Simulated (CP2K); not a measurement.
NiO2:

```
Ni O
1.0
     2.81464    0.00000    0.00000
     1.40785    2.43724    0.00000
    -1.39207   -0.80351    4.52531
Ni O
1 2
Direct
  0.00000 0.00000 0.00000
  0.26200 0.26200 0.76900
  0.73800 0.73800 0.23100
```

```yaml
Program: CP2K 2026.2
Task: single point
Functional: PBE
Potentials_or_basis: GTH_POTENTIALS Ni GTH-PBE-q18; POTENTIAL_UZH O GTH-PBE-q6; TZVP-MOLOPT-SR-GTH, TZVP-MOLOPT-PBE-GTH basis
Density_cutoff: 8163 eV
k_mesh: 11 × 11 × 6
Occupations: fermi-dirac, width 0.05 eV
Spin: collinear spin, ferromagnetic start
Starting_moments: "[1.0, 0.0, 0.0] μB"
```

On this cell: pressure -9.1 GPa; largest force 1.628 eV/Å; net moment 0.00 μB per cell.

The same run follows on a disturbed copy (atoms moved at random, drawn with an rms of 0.05 Å):

```
Ni O
1.0
     2.81464    0.00000    0.00000
     1.40785    2.43724    0.00000
    -1.39207   -0.80351    4.52531
Ni O
1 2
Direct
  0.01786 0.99624 0.00669
  0.26107 0.27106 0.77033
  0.74577 0.74526 0.24775
```

Q: What changes?

A: The energy moves by +48.9 meV/atom; pressure -12.2 GPa; largest force 2.266 eV/Å; net moment 0.00 μB per cell.

Forces in eV/Å, atoms in the order of the input:
```
Ni  -0.452  0.514  0.286
O    0.064 -0.437  1.997
O    0.399 -0.075 -2.229
```

Stress tensor (GPa, compression positive):
```
 -9.16  -0.52   1.83
 -0.52  -8.06   1.91
  1.83   1.91 -19.33
```

Caveats: the basis of atomic orbitals isn't converged, which shifts pressures, moduli and gaps; forces of over 1 eV/Å show positions far from the minimum, so gaps and moduli don't describe the material at rest (some runs).

Of two timed runs behind this (PBE single point; inputs of 3 atoms), the shorter took 5.7 min of wall time and the longer 10 min, on one thread of AMD EPYC 7R43 (Zen 3) or Arm Neoverse V2. Launch command: `OMP_NUM_THREADS=1 cp2k.psmp -i nio2_scf.inp -o nio2_scf.out`. The hosts were shared with other jobs.
